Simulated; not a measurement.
**Cost of a DFT run on HfPbS₃**

```yaml
crystal:
  lattice:
    - [8.988, 0.0, 0.0]
    - [0.0, 3.739, 0.0]
    - [0.0, 0.0, 13.924]
  atoms:
    - { symbol: Hf, position: [0.16611, 0.25, 0.05057] }
    - { symbol: Hf, position: [0.33389, 0.75, 0.55057] }
    - { symbol: Hf, position: [0.66611, 0.25, 0.44943] }
    - { symbol: Hf, position: [0.83389, 0.75, 0.94943] }
    - { symbol: Pb, position: [0.51515, 0.25, 0.82589] }
    - { symbol: Pb, position: [0.98485, 0.75, 0.32589] }
    - { symbol: Pb, position: [0.01515, 0.25, 0.67411] }
    - { symbol: Pb, position: [0.48485, 0.75, 0.17411] }
    - { symbol: S, position: [0.2731, 0.25, 0.2154] }
    - { symbol: S, position: [0.2269, 0.75, 0.7154] }
    - { symbol: S, position: [0.7731, 0.25, 0.2846] }
    - { symbol: S, position: [0.7269, 0.75, 0.7846] }
    - { symbol: S, position: [0.013, 0.25, 0.8948] }
    - { symbol: S, position: [0.487, 0.75, 0.3948] }
    - { symbol: S, position: [0.513, 0.25, 0.6052] }
    - { symbol: S, position: [0.987, 0.75, 0.1052] }
    - { symbol: S, position: [0.1683, 0.25, 0.4902] }
    - { symbol: S, position: [0.3317, 0.75, 0.9902] }
    - { symbol: S, position: [0.6683, 0.25, 0.0098] }
    - { symbol: S, position: [0.8317, 0.75, 0.5098] }
kpoints:
  mp_grid: { grid: [3, 8, 2] }
scf:
  occupations: { method: fermi_dirac, width: 0.02 }
hamiltonian:
  xc: pbe
  pseudopotentials: { kind: paw }
output:
  forces: true
  stress: true
  populations: true
  efg:
    quadrupole_moments_barn: { Hf: 3.365, S: -0.0694 }
    contact_densities: true
relax:
  f_tol: 0.02
  max_steps: 60
```

```sh
dft run input.yaml --threads 1 --pin off --max-ram 3072MiB --backend cpu --events-out ev --progress --plain --runs-dir out
```

It runs on 1 thread of Intel Xeon Platinum 8259CL CPU @ 2.50GHz (Skylake/Cascade Lake) (x86_64; 16 cores open to the job, memory cap 3.0 GiB, no GPU), a shared host with a load of 1.1 a core.

Problem. How much time and memory should be set aside?

Solution. About 6.5 min of wall time (6.4 min of CPU time) and 1.6 GiB. The run holds 232 valence electrons in 140 bands, about 9141 plane waves a k-point and 20 irreducible k-points, and took 22 SCF iterations, over 4 ionic steps. Times on a shared host vary by tens of per cent.
